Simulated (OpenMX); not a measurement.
# Ge2Mo (I4/mmm) in OpenMX: reference runs

How does Ge2Mo come out in PBE? The cell is run as given and disturbed.

All numbers are computed with OpenMX 3.8.5; they aren't measurements. Logs are shortened: lines on timing, memory, paths and dates and some standing lists are left out, and cuts for length are marked.

## 1. Starting point

Symmetry: I4/mmm, No. 139, tetragonal system. Conventional cell: a = 3.320 Å, b = 3.320 Å, c = 8.186 Å, α = 90.00°, β = 90.00°, γ = 90.00°. Mo (site symmetry 4/mmm) has 10 Ge at 2.70 to 2.77 Å as nearest neighbours. Ge (site symmetry 4mm) has 5 Ge at 2.65 to 2.76 Å and 5 Mo at 2.70 to 2.77 Å as nearest neighbours.

The cell comes from a database or a generator and needn't be the stable form of this composition.

## 2. Single point, PBE

Ge2Mo.dat reads:

```
System.CurrrentDirectory             ./
System.Name                          Ge2Mo
DATA.PATH                            ./DFT_DATA13
level.of.stdout                      1
level.of.fileout                     0
Species.Number                       2
<Definition.of.Atomic.Species
  Mo  Mo7.0-s3p2d2           Mo_PBE13
  Ge  Ge7.0-s3p2d2           Ge_PBE13
Definition.of.Atomic.Species>

Atoms.Number                         3
Atoms.SpeciesAndCoordinates.Unit     FRAC
<Atoms.SpeciesAndCoordinates
    1  Mo    0.0000000000    0.0000000000    0.0000000000   7.000  7.000
    2  Ge    0.3383257100    0.3383257100    0.0000000000   2.000  2.000
    3  Ge    0.6616742900    0.6616742900    0.0000000000   2.000  2.000
Atoms.SpeciesAndCoordinates>

Atoms.UnitVectors.Unit               Ang
<Atoms.UnitVectors
    -1.6600964644    1.6600964644    4.0931896642
     1.6600964644   -1.6600964644    4.0931896642
     1.6600964644    1.6600964644   -4.0931896642
Atoms.UnitVectors>

scf.XcType                           GGA-PBE
scf.SpinPolarization                 off
scf.ElectronicTemperature            580.226
scf.energycutoff                     400.0
scf.maxIter                          100
scf.EigenvalueSolver                 band
scf.Kgrid                            11 11 11
scf.Mixing.Type                      rmm-diisk
scf.Init.Mixing.Weight               0.05
scf.Min.Mixing.Weight                0.001
scf.Max.Mixing.Weight                0.3
scf.Mixing.History                   25
scf.Mixing.StartPulay                8
scf.criterion                        1.0e-8
scf.stress.tensor                    on
MD.Type                              nomd
```

Potentials or basis: OpenMX 2013 PBE set, Mo7.0-s3p2d2, Ge7.0-s3p2d2, grid cutoff 400 Ry.

On the command line:

```
$ openmx Ge2Mo.dat -nt 1 > Ge2Mo.std
```

Ge2Mo.out:

```text
Required cutoff energy (Ryd) for 3D-grids = 400.0000
      Used cutoff energy (Ryd) for 3D-grids = 378.3700, 378.3700, 393.1167
  Num. of grids of a-, b-, and c-axes = 36, 36, 28

  Num.Grid1.    36
  Num.Grid2.    36
  Num.Grid3.    28

  Cell_Volume =    304.498401236256 (Bohr^3)
  GridVol     =      0.008391159646 (Bohr^3)
  Cell vectors (bohr) of the grid cell (gtv)
    gtv_a = -0.087142428676,  0.087142428676,  0.214861302351
    gtv_b =  0.087142428676, -0.087142428676,  0.214861302351
    gtv_c =  0.112040265440,  0.112040265440, -0.276250245879
    |gtv_a| =  0.247695347148
    |gtv_b| =  0.247695347148
    |gtv_c| =  0.318465446333

***********************************************************

***********************************************************
                  SCF history at MD= 1
***********************************************************

   SCF=   1  NormRD=  1.000000000000  Uele= -18.034948926349
   SCF=   2  NormRD=  0.854854934947  Uele= -18.144869485531
   SCF=   3  NormRD=  0.481699277443  Uele= -18.424821871287
   SCF=   4  NormRD=  0.312597637442  Uele= -18.568619702975
   SCF=   5  NormRD=  0.216635845107  Uele= -18.590863335664
   SCF=   6  NormRD=  0.150444627141  Uele= -18.613416350156
   SCF=   7  NormRD=  0.105067685498  Uele= -18.626017474230
   SCF=   8  NormRD=  0.073593997572  Uele= -18.634516736613
   SCF=   9  NormRD=  0.002809527984  Uele= -18.650849873379
   SCF=  10  NormRD=  0.001140009794  Uele= -18.649778807721
   SCF=  11  NormRD=  0.001512165495  Uele= -18.650985781630
   SCF=  12  NormRD=  0.000117972177  Uele= -18.650134154129
   SCF=  13  NormRD=  0.000005761493  Uele= -18.650181625770
   SCF=  14  NormRD=  0.000000271939  Uele= -18.650182963650
   SCF=  15  NormRD=  0.000000059961  Uele= -18.650183003958
   SCF=  16  NormRD=  0.000000011461  Uele= -18.650182995821

***********************************************************
        Total energy (Hartree) at MD = 1
***********************************************************

  Uele.        -18.650182995821

  Ukin.         25.434938310366
  UH0.       -1011.980326935533
  UH1.           0.017130813325
  Una.         -32.934296416906
  Unl.           3.806468825458
  Uxc0.         -7.711271002536
  Uxc1.         -7.711271002536
  Ucore.       950.790987098589
  Uhub.          0.000000000000
  Ucs.           0.000000000000
  Uzs.           0.000000000000
  Uzo.           0.000000000000
  Uef.           0.000000000000
  UvdW           0.000000000000
  Utot.        -80.287640309771

  Note:
[... 19 lines left out ...]
  (see also PRB 72, 045121(2005) for the energy contributions)

  Chemical potential (Hartree)      -0.183322196029

***********************************************************
           Eigenvalues (Hartree) of SCF KS-eq.
***********************************************************

   Chemical Potential (Hatree) =  -0.18332219602889
   Number of States            =  21.99999999999997
   Eigenvalues
              Up-spin           Down-spin

   kloop=0
   k1=  -0.45454 k2=  -0.45455 k3=  -0.45454

    1   -2.41550825430489  -2.41550825430489
    2   -1.46939690040631  -1.46939690040631
    3   -1.46799027474458  -1.46799027474458
    4   -1.46796672813274  -1.46796672813274
    5   -0.61554528075309  -0.61554528075309
    6   -0.55526017485780  -0.55526017485780
[... 10 lines left out ...]
   17    0.11267440800779   0.11267440800779
   18    0.12376576252987   0.12376576252987
   [... 39 higher levels ...]

   kloop=1
   k1=  -0.45454 k2=  -0.45455 k3=  -0.36363

    1   -2.41538885953933  -2.41538885953933
    2   -1.46937804737438  -1.46937804737438
    3   -1.46923001511622  -1.46923001511622
    4   -1.46892383480647  -1.46892383480647
    5   -0.59495103517871  -0.59495103517871
    6   -0.53616739995292  -0.53616739995292
[... 10 lines left out ...]
   17    0.11817701047189   0.11817701047189
   18    0.12680040287487   0.12680040287487
   [... 39 higher levels ...]

   [... 663 further k-points ...]

   kloop=665
   k1=   0.00000 k2=  -0.00000 k3=   0.00000

    1   -2.41534120528925  -2.41534120528925
    2   -1.46948117174082  -1.46948117174082
    3   -1.46775936077639  -1.46775936077639
    4   -1.46772477038700  -1.46772477038700
    5   -0.68269964703160  -0.68269964703160
    6   -0.40373688575452  -0.40373688575452
[... 10 lines left out ...]
   17   -0.00316790806128  -0.00316790806128
   18    0.02234870409727   0.02234870409727
   [... 39 higher levels ...]

***********************************************************
                   Mulliken populations
***********************************************************

  Total spin moment (muB)   0.000000000

                    Up spin      Down spin     Sum           Diff
      1   Mo      6.991167088  6.991167088  13.982334176   0.000000000
      2   Ge      2.004416456  2.004416456   4.008832912   0.000000000
      3   Ge      2.004416456  2.004416456   4.008832912   0.000000000

 Sum of MulP: up   =    11.00000 down          =    11.00000
              total=    22.00000 ideal(neutral)=    22.00000

  Decomposed Mulliken populations

    1   Mo          Up spin      Down spin     Sum           Diff
            multiple
  s           0    1.003190795  1.003190795   2.006381590   0.000000000
   sum over m      1.003190795  1.003190795   2.006381590   0.000000000
  s           1    0.260042413  0.260042413   0.520084827   0.000000000
   sum over m      0.260042413  0.260042413   0.520084827   0.000000000
  s           2   -0.015784373 -0.015784373  -0.031568747   0.000000000
   sum over m     -0.015784373 -0.015784373  -0.031568747   0.000000000
   sum over m+mul  1.247448835  1.247448835   2.494897670   0.000000000
  px          0    0.994170900  0.994170900   1.988341800   0.000000000
  py          0    0.994170900  0.994170900   1.988341800   0.000000000
  pz          0    0.992954121  0.992954121   1.985908242   0.000000000
   sum over m      2.981295921  2.981295921   5.962591842   0.000000000
  px          1    0.099236829  0.099236829   0.198473658   0.000000000
  py          1    0.099236821  0.099236821   0.198473642   0.000000000
  pz          1    0.108175569  0.108175569   0.216351138   0.000000000
   sum over m      0.306649219  0.306649219   0.613298438   0.000000000
   sum over m+mul  3.287945140  3.287945140   6.575890280   0.000000000
  d3z^2-r^2   0    0.455216433  0.455216433   0.910432867   0.000000000
  dx^2-y^2    0    0.425246424  0.425246424   0.850492848   0.000000000
  dxy         0    0.555863800  0.555863800   1.111727601   0.000000000
  dxz         0    0.563453652  0.563453652   1.126907304   0.000000000
  dyz         0    0.563453661  0.563453661   1.126907322   0.000000000
   sum over m      2.563233971  2.563233971   5.126467941   0.000000000
  d3z^2-r^2   1   -0.023713185 -0.023713185  -0.047426370   0.000000000
  dx^2-y^2    1   -0.024327095 -0.024327095  -0.048654190   0.000000000
  dxy         1   -0.022634728 -0.022634728  -0.045269456   0.000000000
  dxz         1   -0.018392925 -0.018392925  -0.036785851   0.000000000
  dyz         1   -0.018392924 -0.018392924  -0.036785849   0.000000000
   sum over m     -0.107460858 -0.107460858  -0.214921716   0.000000000
   sum over m+mul  2.455773113  2.455773113   4.911546225   0.000000000

    2   Ge          Up spin      Down spin     Sum           Diff
            multiple
  s           0    0.786861740  0.786861740   1.573723480   0.000000000
   sum over m      0.786861740  0.786861740   1.573723480   0.000000000
  s           1    0.002068006  0.002068006   0.004136013   0.000000000
   sum over m      0.002068006  0.002068006   0.004136013   0.000000000
  s           2    0.006696761  0.006696761   0.013393521   0.000000000
   sum over m      0.006696761  0.006696761   0.013393521   0.000000000
   sum over m+mul  0.795626507  0.795626507   1.591253014   0.000000000
  px          0    0.328774757  0.328774757   0.657549514   0.000000000
  py          0    0.328774738  0.328774738   0.657549476   0.000000000
  pz          0    0.331130351  0.331130351   0.662260701   0.000000000
   sum over m      0.988679846  0.988679846   1.977359691   0.000000000
  px          1    0.011082639  0.011082639   0.022165278   0.000000000
  py          1    0.011082642  0.011082642   0.022165283   0.000000000
  pz          1   -0.000802829 -0.000802829  -0.001605657   0.000000000
   sum over m      0.021362452  0.021362452   0.042724904   0.000000000
   sum over m+mul  1.010042297  1.010042297   2.020084595   0.000000000
  d3z^2-r^2   0    0.030271813  0.030271813   0.060543626   0.000000000
  dx^2-y^2    0    0.052173792  0.052173792   0.104347584   0.000000000
  dxy         0    0.040825473  0.040825473   0.081650946   0.000000000
  dxz         0    0.039983556  0.039983556   0.079967113   0.000000000
  dyz         0    0.039983554  0.039983554   0.079967108   0.000000000
   sum over m      0.203238188  0.203238188   0.406476376   0.000000000
  d3z^2-r^2   1   -0.000124791 -0.000124791  -0.000249581   0.000000000
  dx^2-y^2    1   -0.005219196 -0.005219196  -0.010438392   0.000000000
  dxy         1    0.001466278  0.001466278   0.002932555   0.000000000
  dxz         1   -0.000306414 -0.000306414  -0.000612829   0.000000000
  dyz         1   -0.000306414 -0.000306414  -0.000612827   0.000000000
   sum over m     -0.004490537 -0.004490537  -0.008981073   0.000000000
   sum over m+mul  0.198747651  0.198747651   0.397495303   0.000000000

    3   Ge          Up spin      Down spin     Sum           Diff
            multiple
  s           0    0.786861740  0.786861740   1.573723480   0.000000000
   sum over m      0.786861740  0.786861740   1.573723480   0.000000000
  s           1    0.002068006  0.002068006   0.004136013   0.000000000
   sum over m      0.002068006  0.002068006   0.004136013   0.000000000
  s           2    0.006696761  0.006696761   0.013393521   0.000000000
   sum over m      0.006696761  0.006696761   0.013393521   0.000000000
   sum over m+mul  0.795626507  0.795626507   1.591253014   0.000000000
  px          0    0.328774757  0.328774757   0.657549514   0.000000000
  py          0    0.328774738  0.328774738   0.657549476   0.000000000
  pz          0    0.331130351  0.331130351   0.662260701   0.000000000
   sum over m      0.988679846  0.988679846   1.977359691   0.000000000
  px          1    0.011082639  0.011082639   0.022165278   0.000000000
  py          1    0.011082642  0.011082642   0.022165283   0.000000000
  pz          1   -0.000802829 -0.000802829  -0.001605657   0.000000000
   sum over m      0.021362452  0.021362452   0.042724904   0.000000000
   sum over m+mul  1.010042297  1.010042297   2.020084595   0.000000000
  d3z^2-r^2   0    0.030271813  0.030271813   0.060543626   0.000000000
  dx^2-y^2    0    0.052173792  0.052173792   0.104347584   0.000000000
  dxy         0    0.040825473  0.040825473   0.081650946   0.000000000
  dxz         0    0.039983556  0.039983556   0.079967113   0.000000000
  dyz         0    0.039983554  0.039983554   0.079967108   0.000000000
   sum over m      0.203238188  0.203238188   0.406476376   0.000000000
  d3z^2-r^2   1   -0.000124791 -0.000124791  -0.000249581   0.000000000
  dx^2-y^2    1   -0.005219196 -0.005219196  -0.010438392   0.000000000
  dxy         1    0.001466278  0.001466278   0.002932555   0.000000000
  dxz         1   -0.000306414 -0.000306414  -0.000612829   0.000000000
  dyz         1   -0.000306414 -0.000306414  -0.000612827   0.000000000
   sum over m     -0.004490537 -0.004490537  -0.008981073   0.000000000
   sum over m+mul  0.198747651  0.198747651   0.397495303   0.000000000

***********************************************************
       xyz-coordinates (Ang) and forces (Hartree/Bohr)
***********************************************************

<coordinates.forces
  3
    1    Mo     0.00000   0.00000   0.00000  -0.000000000100 -0.000000000001 -0.000000000000
    2    Ge    -0.00000   0.00000   2.76966   0.000167339445  0.000167189875 -0.002811303246
    3    Ge     0.00000  -0.00000   5.41672  -0.000167339345 -0.000167189874  0.002811303246
coordinates.forces>

***********************************************************
       Fractional coordinates of the final structure
***********************************************************

     1     Mo     0.00000000000000   0.00000000000000   0.00000000000000
     2     Ge     0.33832571000000   0.33832571000000  -0.00000000000000
     3     Ge     0.66167429000000   0.66167429000000  -0.00000000000000
```

Run time: 3 min. Hardware: 1 thread of Arm Neoverse V2, shared host; peak memory 0.57 GiB.

Results:

```yaml
Free_energy: -2184.7440 eV
Pressure: 7.1 GPa
Largest_force: 0.145 eV/Å
Band_gap_on_the_k_mesh: none (metal or under the smearing width)
Mulliken_charges: Mo +0.02; Ge -0.01 e
```

Forces in eV/Å, atoms in the order of the input:
```
Mo   0.000  0.000  0.000
Ge   0.009  0.009 -0.145
Ge  -0.009 -0.009  0.145
```

Levels at points of the mesh, in eV from the Fermi level:
```tsv
k point	band 9	band 10	band 11	band 12	band 13	band 14
(0.00, 0.00, 0.00)	-2.33	-2.33	0.39	2.84	3.63	3.75
```

Caveat: Mulliken charges move with the basis; the basis of atomic orbitals isn't converged, which shifts pressures, moduli and gaps.

## 3. Single point, PBE (atoms moved at random, drawn with an rms of 0.05 Å)

Ge2Mo.dat: that of step 2 with these lines changed.

```diff
@@ -14,5 +14,5 @@
 <Atoms.SpeciesAndCoordinates
-    1  Mo    0.0000000000    0.0000000000    0.0000000000   7.000  7.000
-    2  Ge    0.3383257100    0.3383257100    0.0000000000   2.000  2.000
-    3  Ge    0.6616742900    0.6616742900    0.0000000000   2.000  2.000
+    1  Mo    0.0163430000   -0.0053800000    0.0076710000   7.000  7.000
+    2  Ge    0.3316910000    0.3260020000   -0.0176360000   2.000  2.000
+    3  Ge    0.6636360000    0.6654880000    0.0099850000   2.000  2.000
 Atoms.SpeciesAndCoordinates>
```

Potentials or basis: OpenMX 2013 PBE set, Mo7.0-s3p2d2, Ge7.0-s3p2d2, grid cutoff 400 Ry.

On the command line:

```
$ openmx Ge2Mo.dat -nt 1 > Ge2Mo.std
```

Wall time 3 min (1 thread of Arm Neoverse V2, shared host); peak memory 0.66 GiB.

It converged, with:

```yaml
Free_energy: -2184.7134 eV
Pressure: 7.6 GPa
Largest_force: 0.555 eV/Å
Band_gap_on_the_k_mesh: none (metal or under the smearing width)
Mulliken_charges: Mo +0.02; Ge -0.01 e
```

Forces in eV/Å, atoms in the order of the input:
```
Mo   0.140 -0.428 -0.237
Ge   0.253  0.377 -0.152
Ge  -0.394  0.049  0.388
```

Caveat: Mulliken charges move with the basis; the basis of atomic orbitals isn't converged, which shifts pressures, moduli and gaps.
